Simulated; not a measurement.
# PbI2: response to strain

PbI2 is deformed so: equal xy, yz and zx engineering shear strains of +1 %. What stress and forces result, by LAPW, PAW and all-electron datasets made for the crystal?

Method: DFT PBEsol, scalar-relativistic.

### 1 Starting point

Symmetry: P-3m1, No. 164, trigonal system. The conventional cell has a = 4.555 Å, b = 4.555 Å, c = 6.977 Å, α = 90.00°, β = 90.00°, γ = 120.00°. Pb (site symmetry -3m) is surrounded by 6 I at 3.21 Å. Around I (site symmetry 3m) lie 3 Pb at 3.21 Å.

As a file:

```cif
data_structure
_symmetry_space_group_name_H-M 'P-3m1'
_symmetry_Int_Tables_number 164
_cell_length_a 4.5550
_cell_length_b 4.5550
_cell_length_c 6.9770
_cell_angle_alpha 90.000
_cell_angle_beta 90.000
_cell_angle_gamma 120.000
_cell_volume 125.37
loop_
_atom_site_label
_atom_site_type_symbol
_atom_site_symmetry_multiplicity
_atom_site_Wyckoff_symbol
_atom_site_fract_x
_atom_site_fract_y
_atom_site_fract_z
_atom_site_occupancy
Pb1 Pb 1 a 0.00000 0.00000 0.00000 1
I1 I 2 d 0.33333 0.66667 0.26500 1
```

The file gives the conventional cell by its symmetry; the runs use the cell typed in the input.

Atoms are numbered in the order of the input: Pb1, I2, I3.

### 2 The deformed structure

Space group P-3m1 before, P-1 after.

### 3 LAPW, all electrons

input.yaml reads:

```yaml
crystal:
  lattice:
    - [4.5550018558, 0.0227750093, 0.0227750093]
    - [-2.2577771913, 3.9333598168, 0.008336232]
    - [0.034885, 0.034885, 6.977]
  atoms:
    - { symbol: Pb, position: [0.0, 0.0, 0.0] }
    - { symbol: I, position: [0.3333333333, 0.6666666667, 0.265] }
    - { symbol: I, position: [0.6666666667, 0.3333333333, 0.735] }
kpoints:
  mp_grid: { grid: [8, 8, 5] }
  band_path:
    path:
      - [0.0, 0.0, 0.0]
      - [0.0, -0.5, 0.0]
      - [0.0, 0.0, 0.5]
      - [0.0, 0.0, 0.0]
      - [-0.5, 0.0, 0.0]
      - [-0.5, 0.5, -0.5]
      - [0.0, 0.0, 0.0]
      - [-0.5, 0.0, -0.5]
      - [-0.5, 0.5, 0.0]
    npoints: 5
scf:
  occupations: { method: fermi_dirac, width: 0.02 }
hamiltonian:
  xc: pbesol
  pseudopotentials: { kind: all_electron, lapw: { basis_error: 0.001 } }
output:
  forces: true
  stress: true
  eigenvalues: true
```

Command:

```sh
$ dft run input.yaml --threads 1 --pin off --max-ram 4096MiB --backend cpu --events-out ev --progress --plain --runs-dir out
```

The log of the run, shortened:

```text
LAPW: plane waves up to 6.870 Å⁻¹, error target 1.0e-3 eV per atom; small_component_spin mean_spin; I in spheres of 1.555 Å, 25 of its electrons in bands, Dirac shells []; Pb in spheres of 1.649 Å, 36 of its electrons in bands, Dirac shells []
[...]
Pseudopotentials: kind: all_electron
Pseudopotential: Pb, LAPW, valence charge 36, Koelling and Harmon's equation, gaussian nucleus
Pseudopotential: I, LAPW, valence charge 25, Koelling and Harmon's equation, gaussian nucleus
Functional definition: PBEsol
[...]
Crystal: 3 atoms, lattice volume = 125.356 Å³
Basis set: ecut = 179.80147947880386 eV, 671 PW (Γ), exchange–correlation at level 2
Bands: 52, of which v1, the nominal top of the filled ones, is band 43 counted from 1 (42 counted from 0)
Symmetry: 2 space group operations
Space group: P-1 (ITA 2), of the structure as read, at distance tolerance 5.0e-5 Å
k-points: 162 of 320
[...]
SCF iter   1: F=—  HF=-955039.735619 eV  |F-HF|=—  |Δ(HF+E_count)|=         —  Δρ=1.18e-2  dr2=5.40e-1  ethr=6.28e-4  ⟨swp⟩=2.7  Hψ=52509  notcnv=0
[...]
SCF iter   8: F=-955039.577081 eV  HF=-955039.577081 eV  |F-HF|=1.15e-7  |Δ(HF+E_count)|=   1.82e-6  Δρ=5.73e-6  dr2=8.45e-8  ethr=7.46e-10  ⟨swp⟩=3.0  Hψ=25914  notcnv=0
[...]
NSCF: frozen V_eff on 41 k-points
SCF converged after 8 iterations
Free energy (F): -955039.577081 eV
[...]
E sigma→0 (E₀):  -955039.577081 eV
Fermi energy:    8.250210 eV
[...]
--- Forces (eV/Å), atoms counted from 1 ---
  atom   1  Pb     0.00000000     0.00000000     0.00000000
  atom   2  I     -0.02049996    -0.04583338     0.01019772
  atom   3  I      0.02049996     0.04583338    -0.01019772
[...]
--- Stress (GPa, compression-positive) ---
        0.150989      -0.013139      -0.111100
       -0.013139      -0.114559      -0.241005
       -0.111100      -0.241005       0.163055
  P = ⅓ Tr σ = 0.0665 GPa (0.665 kbar)
--- Band table (eV; the first three rows and the last of 162) ---
[...]
```

Wall time 2.5 min (1 thread of Arm Neoverse V1, shared host); peak memory 1.1 GiB.

This run gives: pressure 0.07 GPa; gap 2.12 eV, direct at Y; largest force 0.051 eV/Å.

### 4 PAW on the default files

input.yaml reads:

```yaml
crystal:
  lattice:
    - [4.5550018558, 0.0227750093, 0.0227750093]
    - [-2.2577771913, 3.9333598168, 0.008336232]
    - [0.034885, 0.034885, 6.977]
  atoms:
    - { symbol: Pb, position: [0.0, 0.0, 0.0] }
    - { symbol: I, position: [0.3333333333, 0.6666666667, 0.265] }
    - { symbol: I, position: [0.6666666667, 0.3333333333, 0.735] }
kpoints:
  mp_grid: { grid: [8, 8, 5] }
scf:
  occupations: { method: fermi_dirac, width: 0.02 }
hamiltonian:
  xc: pbesol
  pseudopotentials: { kind: paw }
output:
  forces: true
  stress: true
  eigenvalues: true
  efg: { contact_densities: true }
  write_density: true
  write_potential: true
  elf: true
  volumetric_format: npy
```

Command:

```sh
$ dft run input.yaml --threads 1 --pin off --max-ram 4096MiB --backend cpu --events-out ev --progress --plain --runs-dir out
```

The log of the run:

```text
I, Pb: output.efg is read without spin–orbit coupling, which moves field gradients at and beside such atoms by some per cent and up to a factor of two; PAW files take it under magnetization.noncollinear and magnetization.spin_orbit
Engine: dft
Pseudopotentials: kind: paw
Pseudopotential: Pb, paw, valence charge 14, recommended cutoff 420 eV (normal)
Pseudopotential: I, paw, valence charge 17, recommended cutoff 420 eV (normal)
[... 1 set-up line as earlier in the session ...]
  exchange = pbesol_x
  correlation = pbesol_c
Crystal: 3 atoms, lattice volume = 125.356 Å³
Basis set: ecut = 420 eV, 2457 PW (Γ), exchange–correlation on 64×64×96 points (8 copies of the dense FFT grid, shifted against one another)
Bands: 29, of which v1, the nominal top of the filled ones, is band 24 counted from 1 (23 counted from 0)
[... 2 set-up lines as earlier in the session ...]
k-points: 162 of 320
Non-local potential: Pb, projectors of the file, l = 0: 2, l = 1: 2, l = 2: 2, l = 3: 2
Non-local potential: I, projectors of the file, l = 0: 2, l = 1: 2, l = 2: 2, l = 3: 2
PAW form: soft (Blöchl's): semilocal exchange-correlation on the pseudo side does not see the compensation charge
PAW frozen core: Pb, regenerated for the run's functional, and the local potential with it (the file was generated under x = pbe(κ = 0.804, μ = 0.2195149727645171), c = pbe(β = 0.06672455060314922))
PAW frozen core: I, regenerated for the run's functional, and the local potential with it (the file was generated under x = pbe(κ = 0.804, μ = 0.2195149727645171), c = pbe(β = 0.06672455060314922))
PAW one-centre angular grid: Pb, 590 points (default); XC on 64 Gauss nodes
PAW one-centre angular grid: I, 590 points (default); XC on 64 Gauss nodes
Initial density: superposition of atomic densities (neutral atoms: chi_scale 0, normalization atom), corrected by the library's trained network
Initial wavefunctions: pseudopotential atomic-orbital guess
Functional: x = pbesol(κ = 0.804, μ = 0.12345679012345678), c = pbesol(β = 0.046)
SCF iter   1: F=—  HF=-26621.360785 eV  |F-HF|=—  |Δ(HF+E_count)|=         —  Δρ=1.84e-3  dr2=8.12e-3  ethr=1.77e-3  ⟨swp⟩=8.9  Hψ=24179  notcnv=0
preconditioner: auto → Resta (q_TF=auto, 2.325 Å⁻¹)  ε∞=2.7  [insulator: Δε(μ)=2.165 eV  Ē_g=13.340 eV  σ=0.020 eV  W_gap=1.00  n_scr=22 (ndim 8)  ℏωp=17.5 eV  f_vac=0.121  D(μ)=0.00/eV (n_scr^D=0)  ε∞_Penn≈2.7]
SCF iter   2: F=—  HF=-26621.356712 eV  |F-HF|=—  |Δ(HF+E_count)|=   4.07e-3  Δρ=1.12e-3  dr2=1.42e-3  ethr=1.69e-5  ⟨swp⟩=3.0  Hψ=9236  notcnv=0  defer=162
SCF iter   3: F=—  HF=-26621.356804 eV  |F-HF|=—  |Δ(HF+E_count)|=   9.23e-5  Δρ=2.86e-4  dr2=8.55e-5  ethr=2.96e-6  ⟨swp⟩=2.9  Hψ=8957  notcnv=0  defer=162
SCF iter   4: F=—  HF=-26621.356817 eV  |F-HF|=—  |Δ(HF+E_count)|=   1.28e-5  Δρ=1.26e-4  dr2=2.19e-5  ethr=1.78e-7  ⟨swp⟩=2.0  Hψ=8419  notcnv=0  defer=162
SCF iter   5: F=—  HF=-26621.356842 eV  |F-HF|=—  |Δ(HF+E_count)|=   2.52e-5  Δρ=1.60e-5  dr2=5.12e-7  ethr=4.56e-8  ⟨swp⟩=2.0  Hψ=5846  notcnv=0  defer=162
SCF iter   6: F=-26621.356843 eV  HF=-26621.356843 eV  |F-HF|=6.62e-8  |Δ(HF+E_count)|=   9.88e-7  Δρ=5.07e-6  dr2=5.04e-8  ethr=2.08e-10  ⟨swp⟩=15.9  Hψ=40536  notcnv=0
SCF 1 converged in 6 iterations: F = -26621.356843 eV  dr2 = 5.04e-8
SCF converged after 6 iterations
Free energy (F): -26621.356843 eV
Harris-Foulkes:  -26621.356843 eV  (|F-HF|=6.62e-8)
Internal energy: -26621.356843 eV  (E = F + TS)
E sigma→0 (E₀):  -26621.356843 eV
Fermi energy:    6.083507 eV
--- Per-component energies (eV) ---
  E_band       = -875.852865
  E_kinetic    = 664.751359
  E_local      = -5499.166947  (includes V_loc(G=0)·N_el)
  E_nonlocal   = 173.940068
  E_hartree    = 2668.688283
  E_xc         = -473.180702
  E_vxc        = -389.067669  (∫ρ·V_xc dr)
  E_paw        = -19725.486915  (= ΣΔE_a)
  E_vpaw       = -1163.697774  (= ΣTr[D̂ρ^β])
  E_aug_tail   = 0.000062  (compensation charges beyond the density's cutoff)
  E_ewald      = -4431.788453
  E_core_change = 0.886401  (= ΣΔE_core)
  E_smearing   = -0.000000  (= −TS)
  E_closure    = 0.000000  (closes the sum)
  Σ components = -26621.356843   (vs F -26621.356843, Δ=0.00e0)
--- Forces (eV/Å), atoms counted from 1 ---
  atom   1  Pb     0.00000000     0.00000000     0.00000000
  atom   2  I     -0.02050182    -0.04581159     0.00907682
  atom   3  I      0.02050182     0.04581159    -0.00907682
  max |Σ_I F_I| component: 0.00e0 eV/Å
--- Stress (GPa, compression-positive) ---
        0.141885      -0.013230      -0.111161
       -0.013230      -0.123453      -0.240967
       -0.111161      -0.240967       0.154036
  P = ⅓ Tr σ = 0.0575 GPa (0.575 kbar)
--- PAW observables at the nuclei: V_zz in 10²¹ V/m², potentials from the cell's mean, atoms counted from 1 ---
  atom   1  Pb V_zz =    +2.605908   η = 0.7011   by run symmetry: allowed
            electrostatic potential = -17474.616654 V   contact ρ = 16512027.260313 e/Å³
  atom   2  I  V_zz =    +0.967426   η = 0.6094   by run symmetry: allowed
            electrostatic potential = -8887.419694 V   contact ρ = 1601688.887600 e/Å³
  atom   3  I  V_zz =    +0.967426   η = 0.6094   by run symmetry: allowed
            electrostatic potential = -8887.419694 V   contact ρ = 1601688.887600 e/Å³
--- Band table (eV; the first three rows and the last of 162) ---
  k-point 0: bands = ["-38.8431", "-38.8427", "-38.8422", "-38.8419", "-38.8416", "-38.8415", "-38.8393", "-38.8393", "-38.8387", "-38.8386", "-11.0186", "-11.0169", "-11.0015", "-10.9934", "-10.9921", "-7.2281", "-6.4767", "-1.8958", "3.8502", "3.9657", "4.0448", "4.0818", "4.1180", "4.3184", "7.4035", "8.3131", "8.3799", "11.2730", "12.4337"]
  k-point 1: bands = ["-38.8431", "-38.8428", "-38.8422", "-38.8419", "-38.8416", "-38.8415", "-38.8393", "-38.8393", "-38.8387", "-38.8386", "-11.0186", "-11.0169", "-11.0015", "-10.9934", "-10.9921", "-7.1832", "-6.5435", "-1.8290", "3.4947", "3.8925", "3.9776", "4.1707", "4.1998", "4.6601", "7.3169", "8.2487", "8.3093", "11.3992", "12.1900"]
  k-point 2: bands = ["-38.8431", "-38.8428", "-38.8422", "-38.8419", "-38.8415", "-38.8415", "-38.8393", "-38.8393", "-38.8387", "-38.8386", "-11.0186", "-11.0169", "-11.0015", "-10.9934", "-10.9921", "-7.0834", "-6.6779", "-1.7183", "3.1550", "3.8305", "3.9255", "4.2575", "4.2777", "4.9838", "7.1731", "8.1482", "8.1999", "11.3523", "12.2790"]
  k-point 161: bands = ["-38.8430", "-38.8429", "-38.8421", "-38.8420", "-38.8415", "-38.8413", "-38.8391", "-38.8390", "-38.8387", "-38.8386", "-11.0623", "-11.0117", "-11.0022", "-10.9855", "-10.9787", "-6.5022", "-6.3985", "-2.4185", "1.6303", "3.0727", "3.1502", "3.8124", "3.9065", "4.2780", "8.1585", "8.7636", "9.1004", "10.6645", "12.5252"]
```

Wall time 51 s (1 thread of Arm Neoverse V1, shared host); peak memory 0.7 GiB.

In short: pressure 0.06 GPa; gap on the k mesh 2.19 eV; largest force 0.051 eV/Å; Vzz Pb1 2.61 (η = 0.70), I2 0.97 (η = 0.61) (10²¹ V/m²).

Density in a lattice plane of the grid's cell (edges 4.56 and 6.98 Å, at 0.000 of the third edge), which holds Pb.

Ten even steps from ' ' (0.00 e/Å³) to '@' (10.25 e/Å³):
```
**++::                      ::==
::....                      ....
                                
                                
                                
                                
                                
                                
                                
                                
                                
                                
                                
                                
                                
                                
                                
::....                      ....
**==::                      ::++
@@##--..                  ..--##
```
Columns run along the first of these edges and rows up along the second, over one cell in 16 and 20 even steps from the bottom left corner. Atoms in the plane (fractional): Pb at (0.00, 0.00).

ELF in the same plane.

Values, 12 rows by 8 columns:
```
0.22 0.42 0.28 0.17 0.26 0.16 0.28 0.42
0.37 0.29 0.19 0.51 0.68 0.52 0.19 0.28
0.08 0.08 0.32 0.70 0.75 0.71 0.34 0.08
0.01 0.04 0.35 0.68 0.74 0.69 0.38 0.05
0.01 0.02 0.11 0.31 0.40 0.33 0.14 0.02
0.00 0.01 0.02 0.03 0.04 0.03 0.02 0.01
0.01 0.02 0.14 0.33 0.40 0.31 0.11 0.02
0.01 0.05 0.38 0.69 0.74 0.68 0.35 0.04
0.08 0.08 0.34 0.71 0.75 0.70 0.32 0.08
0.37 0.28 0.19 0.52 0.68 0.51 0.19 0.29
0.22 0.42 0.28 0.16 0.26 0.17 0.28 0.42
0.00 0.21 0.36 0.10 0.06 0.10 0.36 0.21
```
Columns run along the first of these edges and rows up along the second, over one cell in 8 and 12 even steps from the bottom left corner. Atoms in the plane (fractional): Pb at (0.00, 0.00).

Both are smooth fields of the valence electrons: close to the nuclei they are not physical.

Maxima of ELF outside the ion cores: 0.79 beside I, off the lines to its neighbours, 1.3 Å from I.

### 5 All-electron PAW on datasets made for the crystal

Changes to input.yaml since step 4:

```diff
@@ -15,3 +15,3 @@
   xc: pbesol
-  pseudopotentials: { kind: paw }
+  pseudopotentials: { kind: all_electron, datasets: crystal }
 output:
@@ -21,5 +21 @@
   efg: { contact_densities: true }
-  write_density: true
-  write_potential: true
-  elf: true
-  volumetric_format: npy
```

Command:

```sh
$ dft run input.yaml --threads 1 --pin off --max-ram 4096MiB --backend cpu --events-out ev --progress --plain --runs-dir out
```

The log of the run, shortened:

```text
[...]
I, Pb: output.efg is read without spin–orbit coupling, which moves field gradients at and beside such atoms by some per cent and up to a factor of two; PAW files take it under magnetization.noncollinear and magnetization.spin_orbit
[...]
[... 1 set-up line as earlier in the session ...]
Pseudopotential: Pb, paw, valence charge 14, recommended cutoff 240 eV (normal), Koelling and Harmon's equation, gaussian nucleus
Pseudopotential: I, paw, valence charge 17, recommended cutoff 240 eV (normal), Koelling and Harmon's equation, gaussian nucleus
[... 1 set-up line as earlier in the session ...]
[...]
Crystal: 3 atoms, lattice volume = 125.356 Å³
Basis set: ecut = 240 eV, 1081 PW (Γ), exchange–correlation on 48×48×72 points (8 copies of the dense FFT grid, shifted against one another)
Bands: 18, of which v1, the nominal top of the filled ones, is band 14 counted from 1 (13 counted from 0)
[...]
       -0.013128      -0.117204      -0.241009
       -0.111098      -0.241009       0.160475
  P = ⅓ Tr σ = 0.0639 GPa (0.639 kbar)
  It holds what live shells' own plane waves past their cutoff add
--- PAW observables at the nuclei: V_zz in 10²¹ V/m², potentials from the cell's mean, atoms counted from 1 ---
  atom   1  Pb V_zz =    +2.676854   η = 0.7054   by run symmetry: allowed
            electrostatic potential = -17471.451931 V   contact ρ = 16500551.994707 e/Å³
  atom   2  I  V_zz =    +0.977379   η = 0.6137   by run symmetry: allowed
            electrostatic potential = -8885.408306 V   contact ρ = 1601483.012784 e/Å³
  atom   3  I  V_zz =    +0.977379   η = 0.6137   by run symmetry: allowed
            electrostatic potential = -8885.408306 V   contact ρ = 1601483.012784 e/Å³
--- Band table (eV; the first three rows and the last of 162) ---
  k-point 0: bands = ["-8.8577", "-8.8562", "-8.8402", "-8.8323", "-8.8312", "-5.0627", "-4.3116", "0.2714", "6.0176", "6.1323", "6.2113", "6.2485", "6.2845", "6.4849", "9.5699", "10.4793"]
[...]
```

Wall time 42 s (1 thread of Arm Neoverse V1, shared host); peak memory 1 GiB.

This run gives: pressure 0.06 GPa; gap on the k mesh 2.19 eV; largest force 0.051 eV/Å; Vzz Pb1 2.68 (η = 0.71), I2 0.98 (η = 0.61) (10²¹ V/m²).

### 6 Stress and forces compared

Stress (GPa, compression positive):

```csv
method,xx,yy,zz,yz,xz,xy
LAPW,0.15,-0.11,0.16,-0.24,-0.11,-0.01
PAW,0.14,-0.12,0.15,-0.24,-0.11,-0.01
crystal datasets,0.15,-0.12,0.16,-0.24,-0.11,-0.01
```

Forces (eV/Å):

```csv
atom,LAPW x,LAPW y,LAPW z,PAW x,PAW y,PAW z,crystal datasets x,crystal datasets y,crystal datasets z
Pb1,0.000,0.000,0.000,0.000,0.000,0.000,0.000,0.000,0.000
I2,-0.020,-0.046,0.010,-0.021,-0.046,0.009,-0.021,-0.046,0.010
I3,0.020,0.046,-0.010,0.021,0.046,-0.009,0.021,0.046,-0.010
```

| method | pressure (GPa) | gap on the k mesh (eV) | largest force (eV/Å) | Vzz Pb1 (10²¹ V/m²) | Vzz I2 (10²¹ V/m²) | SCF cycles, by the record's count |
| --- | --- | --- | --- | --- | --- | --- |
| LAPW | 0.07 | 2.19 | 0.051 | – | – | 8 |
| PAW | 0.06 | 2.19 | 0.051 | 2.61 | 0.97 | 6 |
| crystal datasets | 0.06 | 2.19 | 0.051 | 2.68 | 0.98 | 9 |

### 7 Outcome

| quantity | value |
| --- | --- |
| pressure | LAPW 0.07, PAW 0.06, crystal datasets 0.06 GPa |
| largest shear or deviatoric stress (LAPW) | 0.24 GPa |

The largest part of the stress beyond the pressure is 0.24 GPa in size, in the yz component; the atoms are carried along and not relaxed. No run of the undeformed cell stands beside it, so pressure and stress hold what the given cell had before the change, as far as its symmetry allows. PAW: stress within 0.01 GPa of LAPW, forces within 2 meV/Å. Crystal datasets: stress within 0.01 GPa of LAPW, forces within 1 meV/Å. Spin-orbit coupling is left out, though the cell holds Pb; in elements this heavy it can shift bands and gaps by tenths of an eV.

These are semilocal Kohn-Sham gaps, which aren't the measured quantity. Such gaps usually fall short of the measured ones; spin-orbit coupling, left out here, narrows gaps with I, Pb, so the two errors partly cancel.
